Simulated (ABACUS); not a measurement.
Crystal: SiO2.

```
CELL_PARAMETERS angstrom
8.27706 0.00000 0.00000
0.00000 4.40434 2.48102
0.00000 -4.40434 2.48102
ATOMIC_POSITIONS crystal
Si 0.06267 0.65976 0.33133
Si 0.56267 0.33133 0.65976
Si 0.43733 0.65976 0.33133
Si 0.93733 0.33133 0.65976
O 0.95668 0.96807 0.53467
O 0.50000 0.39658 0.39658
O 0.04332 0.53467 0.96807
O 0.75000 0.42639 0.73877
O 0.45668 0.53467 0.96807
O 0.25000 0.73877 0.42639
O 0.54332 0.96807 0.53467
O 0.00000 0.39658 0.39658
```

The cell comes from a database or a generator and needn't be the stable form of this composition.

Below is the output of ABACUS 3.10.1 for this cell. Logs are shortened: lines on timing, memory, paths and dates and some standing lists are left out, and cuts for length are marked.

```text
ABACUS v3.10.1

               Atomic-orbital Based Ab-initio Computation at UStc

 ------------------------------------------------------------------------------------

 READING GENERAL INFORMATION
                           global_out_dir = OUT.SiO2/
                           global_in_card = INPUT
                               pseudo_dir = ./
[... 8 lines left out ...]

 READING ATOM TYPE 1
                               atom label = Si
                      L=0, number of zeta = 2
                      L=1, number of zeta = 2
                      L=2, number of zeta = 1
             number of atom for this type = 4

 READING ATOM TYPE 2
                               atom label = O
                      L=0, number of zeta = 2
                      L=1, number of zeta = 2
                      L=2, number of zeta = 1
             number of atom for this type = 8

                        TOTAL ATOM NUMBER = 12
DIRECT COORDINATES
    atom                   x                   y                   z     mag                  vx                  vy                  vz
taud_Si1            0.0626709400        0.6597634300        0.3313265200  0.0000        0.0000000000        0.0000000000        0.0000000000
taud_Si2            0.5626709400        0.3313265200        0.6597634300  0.0000        0.0000000000        0.0000000000        0.0000000000
taud_Si3            0.4373290600        0.6597634300        0.3313265200  0.0000        0.0000000000        0.0000000000        0.0000000000
taud_Si4            0.9373290600        0.3313265200        0.6597634300  0.0000        0.0000000000        0.0000000000        0.0000000000
taud_O1            0.9566802700        0.9680721200        0.5346744700  0.0000        0.0000000000        0.0000000000        0.0000000000
taud_O2            0.5000000000        0.3965832200        0.3965832200  0.0000        0.0000000000        0.0000000000        0.0000000000
taud_O3            0.0433197300        0.5346744700        0.9680721200  0.0000        0.0000000000        0.0000000000        0.0000000000
[... 387 lines left out ...]
 E_Hartree      127.9119072341       1740.3307804310
 E_xc           -80.7803708176       -1099.0733296726
 E_Ewald        -151.5327206225      -2061.7084339080
 E_entropy(-TS) 0.0000000000         0.0000000000
 E_descf        0.0000000000         0.0000000000
 E_exx          0.0000000000         0.0000000000
 E_Fermi        0.2898457430         3.9435536461
----------------------------------------------------------

 charge density convergence is achieved
 final etot is -4071.3884828 eV
 EFERMI = 3.9435536461 eV
The vacuum level is 5.327680516 eV

 STATE ENERGY(eV) AND OCCUPATIONS    NSPIN == 1
 1/39 kpoint (Cartesian) = 0.0000 0.0000 0.0000 (5142 pws)
       1       -18.6255      0.0138889
       2       -18.1908      0.0138889
       3       -17.1941      0.0138889
       4       -16.5493      0.0138889
       5       -16.5448      0.0138889
       6       -16.5144      0.0138889
[... 236 lines left out ...]
      38        10.6040    7.81999e-60
      39        11.1798    7.78229e-65

[... levels at 33 further k points ...]

 correction force for each atom along direction 1 is 0.000110743
 correction force for each atom along direction 2 is -0.00439047
 correction force for each atom along direction 3 is -1.49164e-06
------------------------------------------------------------------------------------------
 TOTAL-FORCE (eV/Angstrom)
------------------------------------------------------------------------------------------
                       Si1        -0.0102666307         0.0053491398        -0.0170581357
                       Si2        -0.0102666307        -0.0053491398        -0.0170581357
                       Si3         0.0102666307         0.0053491398        -0.0170581357
                       Si4         0.0102666307        -0.0053491398        -0.0170581357
                        O1        -0.5220975069        -0.4534748991         0.0409159271
                        O2         0.0000000000         0.0000000000        -0.6989020478
                        O3         0.5220975069         0.4534748991         0.0409159271
                        O4         0.0000000000         0.0888715093         0.6511864650
                        O5        -0.5220975069         0.4534748991         0.0409159271
                        O6         0.0000000000        -0.0888715093         0.6511864650
                        O7         0.5220975069        -0.4534748991         0.0409159271
                        O8         0.0000000000         0.0000000000        -0.6989020478
------------------------------------------------------------------------------------------

----------------------------------------------------------------
 TOTAL-STRESS (KBAR)
----------------------------------------------------------------
        76.0676917570         0.0000000000         0.0000000000
         0.0000000000        75.3006290346         0.0000000000
         0.0000000000         0.0000000000        79.9966182822
----------------------------------------------------------------
 TOTAL-PRESSURE: 77.121646 KBAR

 --------------------------------------------
 !FINAL_ETOT_IS -4071.3884828212617322 eV
 --------------------------------------------
```

Task: What input gives this log?

Result: Single point with PBE, no spin polarisation. The files as run (others can give the same):

INPUT
```
INPUT_PARAMETERS
suffix              SiO2
calculation         scf
basis_type          lcao
pseudo_dir          ./
orbital_dir         ./
symmetry            1
dft_functional      pbe
ecutwfc             100
pseudo_rcut         7
nspin               1
nbands              39
ks_solver           genelpa
smearing_method     fd
smearing_sigma      0.00367493
scf_thr             1e-07
scf_nmax            100
mixing_type         broyden
mixing_beta         0.7
cal_force           1
cal_stress          1
out_mul             1
out_chg             1
out_pot             2
out_elf             1
```

STRU
```
ATOMIC_SPECIES
Si 28.0850 Si.upf
O 15.9990 O.upf

NUMERICAL_ORBITAL
Si_confined-atom_7au_2s2p1d.orb
O_confined-atom_6au_2s2p1d.orb

LATTICE_CONSTANT
1.8897261246

LATTICE_VECTORS
8.2770600300 0.0000000000 0.0000000000
0.0000000000 4.4043379700 2.4810154021
0.0000000000 -4.4043379700 2.4810154021

ATOMIC_POSITIONS
Direct

Si
0.0
4
0.0626709400 0.6597634300 0.3313265200 1 1 1
0.5626709400 0.3313265200 0.6597634300 1 1 1
0.4373290600 0.6597634300 0.3313265200 1 1 1
0.9373290600 0.3313265200 0.6597634300 1 1 1

O
0.0
8
0.9566802700 0.9680721200 0.5346744700 1 1 1
0.5000000000 0.3965832200 0.3965832200 1 1 1
0.0433197300 0.5346744700 0.9680721200 1 1 1
0.7500000000 0.4263874800 0.7387680100 1 1 1
0.4566802700 0.5346744700 0.9680721200 1 1 1
0.2500000000 0.7387680100 0.4263874800 1 1 1
0.5433197300 0.9680721200 0.5346744700 1 1 1
0.0000000000 0.3965832200 0.3965832200 1 1 1
```

KPT
```
K_POINTS
0
Gamma
4 6 6 0 0 0
```

Potentials or basis: PseudoDojo NC SR 0.4.1 PBE standard, DZP LCAO (the cutoffs set its grid).
The run is started by
```sh
$ OMP_NUM_THREADS=1 mpirun -np 4 abacus > log
```

Caveat: the atomic orbitals were generated for these runs and aren't a published set; the basis of atomic orbitals isn't converged, which shifts pressures, moduli and gaps.

The PBE single point behind this (12 atoms in its input) took 19 s (wall time) on 4 MPI ranks of Intel Xeon 6975P-C (Granite Rapids). The host was shared with other jobs, which can slow a run.
